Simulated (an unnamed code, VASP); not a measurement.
Two plane-wave programs on ZnSe

File INCAR:

```
SYSTEM = ZnSe
ALGO     = Normal         ! electronic algorithm
EDIFF    = 1E-6           ! SCF threshold, eV
EDIFFG   = -0.01          ! ionic threshold
ENCUT    = 600            ! plane-wave cutoff, eV
IBRION   = 2              ! ionic algorithm
ISIF     = 3              ! what is computed and relaxed
ISMEAR   = -1             ! smearing method
LASPH    = .True.         ! aspherical terms in the spheres
LCHARG   = .False.        ! write CHGCAR
LREAL    = .False.        ! projectors in reciprocal space
LWAVE    = .False.        ! write WAVECAR
NELM     = 80             ! most SCF steps
NSW      = 40             ! ionic steps
PREC     = Accurate       ! precision mode
PSTRESS  = 0            
SIGMA    = 0.05           ! smearing width, eV
```

The input KPOINTS:

```
k-points
0
Gamma
  5 5 4
  0 0 0
```

POSCAR

```
ZnSe
1.0
    4.1077020000      0.0000000000      0.0000000000
    0.0000000000      4.1077020000      0.0000000000
    0.0000000000      0.0000000000      6.0703500000
Se Zn
2 2
Direct
    0.5000000000      0.0000000000      0.7537200000
    0.0000000000      0.5000000000      0.2462800000
    0.5000000000      0.5000000000      0.0000000000
    0.0000000000      0.0000000000      0.0000000000
```

The input input.yaml:

```yaml
crystal:
  lattice:
    - [4.107702, 0.0, 0.0]
    - [0.0, 4.107702, 0.0]
    - [0.0, 0.0, 6.07035]
  atoms:
    - { symbol: Se, position: [0.5, 0.0, 0.75372] }
    - { symbol: Se, position: [0.0, 0.5, 0.24628] }
    - { symbol: Zn, position: [0.5, 0.5, 0.0] }
    - { symbol: Zn, position: [0.0, 0.0, 0.0] }
hamiltonian:
  xc: lda
  pseudopotentials: { kind: paw }
kpoints:
  mp_grid: { grid: [5, 5, 4] }
scf:
  occupations: { method: fermi_dirac, width: 0.05 }
output:
  forces: true
  stress: true
  eigenvalues: true
relax:
  f_tol: 0.01
  max_steps: 40
  cell: { stress_tol: 0.05 }
```

Measurements of this composition are mostly on another form, of space group No. 216.

Alike in both runs: task relaxation of cell and atoms; functional LDA; k mesh 5 × 5 × 4; occupations fermi-dirac, width 0.05 eV; no spin polarisation.

|  | VASP | unnamed code |
| --- | --- | --- |
| version | VASP 6.6.1 | unnamed code |
| potentials or method | VASP PAW LDA potentials, release 64 (Se, Zn) | unnamed-code PAW |
| plane-wave cutoff (eV) | 600 | 420 |
| valence electrons in the cell | 36 | 56 |

The unnamed code gave:

- gap on the k mesh at the Fermi level, each at its own relaxed structure (eV): 1.53
- relaxed volume (Å³/atom): 20.82
- relaxed cell length with the largest relative difference (Å): 5.232
- energy change over the relaxation (meV/atom): -51

Q: Which values does VASP return?

A: gap on the k mesh at the Fermi level, each at its own relaxed structure (eV): 1.49; relaxed volume (Å³/atom): 20.82; relaxed cell length with the largest relative difference (Å): 5.203; energy change over the relaxation (meV/atom): -48.

The two sets of potentials don't hold the same shells in valence.

Caveats: the volume moved by over 15 %; an odd mesh through Γ misses points on the zone boundary, where band edges often lie (VASP); odd divisions of the mesh miss points on the zone boundary, where band edges often lie, so the gap on the mesh can be too wide (unnamed code); the plane-wave basis is chosen anew once the cell has moved, so the energies of steps on either side of that aren't comparable (unnamed code); the PAW data sets come from PBE, with cores solved anew for the run's functional, which leaves a small shift of forces and pressure (unnamed code). Expect the measured gap to be larger: semilocal functionals such as LDA lack the derivative discontinuity.

Time and hardware:

|  | VASP | unnamed code |
| --- | --- | --- |
| wall time | not given | 16 s |
| run on | 1 core | 2 threads |
| processor | Intel Xeon Platinum 8375C (Ice Lake) | Arm Neoverse V2 |
| launch command | `mpirun -np 1 vasp_std > vasp.out` | `dft run input.yaml --threads 2 --pin off --max-ram 5632MiB --backend cpu --events-out ev --progress --plain --runs-dir out` |

Each time is that of a single run on a shared host, so it is rough. The unnamed code's time covers its whole relaxation, of 8 steps. The unnamed code was a development build. These times show the scale of the cost.
